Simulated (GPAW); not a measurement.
CuCl2:

```
CELL_PARAMETERS angstrom
4.52065 0.00000 0.00000
0.00000 4.52065 0.00000
0.00000 0.00000 4.31771
ATOMIC_POSITIONS crystal
Cu 0.00000 0.00000 0.00000
Cl 0.00000 0.50000 0.00000
Cl 0.50000 0.00000 0.00000
```

Measurements of this composition are mostly on another form, of space group No. 12.

| Property | Result |
| --- | --- |
| Program | GPAW 26.7.0 |
| Task | relaxation of cell and atoms |
| Functional | PBEsol |
| Dispersion | D3 |
| Potentials or basis | PAW data sets generated in the run's folder for this functional |
| Cutoff | 600 eV |
| Basis | pw |
| k mesh | 5 × 5 × 5 |
| Occupations | fermi-dirac, width 0.05 eV |
| Spin | no spin polarisation |

At the start: pressure -1.9 GPa; volume 29.41 Å³/atom.

Q: Where does the relaxation end?

A: Over 11 steps the energy falls by 23.4 meV/atom and the volume is 23.97 Å³/atom (-18.5 %); space group P4/mmm (No. 123, to 0.05 Å).

Step by step:
| step | energy change (eV) | largest force (eV/Å) | pressure (GPa) | volume (Å³) |
| --- | --- | --- | --- | --- |
| 1 | 0.0000 | 0.0000 | -1.90 | 88.24 |
| 2 | -0.0056 | 0.0000 | -1.69 | 87.80 |
| 3 | -0.0222 | 0.0000 | -0.07 | 84.79 |
| 4 | -0.0227 | 0.0000 | -0.19 | 84.91 |
| 5 | -0.0240 | 0.0000 | -0.41 | 84.95 |
| 6 | -0.0271 | 0.0000 | -0.78 | 84.47 |
| 7 | -0.0346 | 0.0000 | -1.42 | 82.30 |
| 8 | -0.0447 | 0.0000 | -2.07 | 77.79 |
| 9 | -0.0518 | 0.0000 | -1.85 | 73.78 |
| 10 | -0.0670 | 0.0000 | -0.70 | 72.19 |
| 11 | -0.0701 | 0.0000 | 0.04 | 71.90 |

Final structure:
```
Cu Cl
1.0
     4.44642    0.00000    0.00000
     0.00000    4.44642    0.00000
     0.00000    0.00000    3.63664
Cu Cl
1 2
Direct
  0.00000 0.00000 0.00000
  0.00000 0.50000 0.00000
  0.50000 0.00000 0.00000
```

Caveat: with this Cu data set, volumes or pressures lay over 1.5 % or 2 GPa off other programs in two to four cells of ten; the real-space grid changes only in steps as the cell moves; the volume moved by over 15 % at a fixed basis, so the end points are rough; an odd number of electrons without spin polarisation forces a metal; a magnetic or distorted state may lie lower; the run has no spin polarisation.

Time and hardware: the PBEsol+D3 cell relaxation behind this (3 atoms in its input) took 4.5 min of wall time on one thread of Arm Neoverse V1. The host was shared, so the time is rough.
